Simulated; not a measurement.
The system is TaC.

```
CELL_PARAMETERS angstrom
0.00000 2.22300 2.22300
2.22300 0.00000 2.22300
2.22300 2.22300 0.00000
ATOMIC_POSITIONS crystal
Ta 0.00000 0.00000 0.00000
C 0.50000 0.50000 0.50000
```

Base run:

```yaml
Program: an electronic-structure code
Functional: PBE
Potentials_or_basis: all-electron LAPW, scalar-relativistic
Cutoff: 330 eV (chosen from the basis error)
Basis_error_allowed: 0.001 eV/atom
k_mesh: 10 × 10 × 10
Occupations: gaussian, width 0.017 eV
Spin: no spin polarisation
```

Its results: pressure 6.5 GPa.

Problem. After a change of settings the same cell gave: pressure -1.7 GPa. Which change was it?
A. occupations from gaussian, width 0.017 eV to gaussian, width 0.021 eV
B. functional from PBE to PBEsol; occupations from gaussian, width 0.017 eV to fermi-dirac, width 0.05 eV
C. occupations from gaussian, width 0.017 eV to fermi-dirac, width 0.1 eV; dispersion from none to D4

Solution. B.

Time and hardware: 6 timed runs behind this (inputs of 2 atoms) took 7.2 to 11 s of wall time each (median 8.2 s), on one thread of Intel Xeon Platinum 8488C (Sapphire Rapids). The hosts were shared with other jobs. The program was a development build.
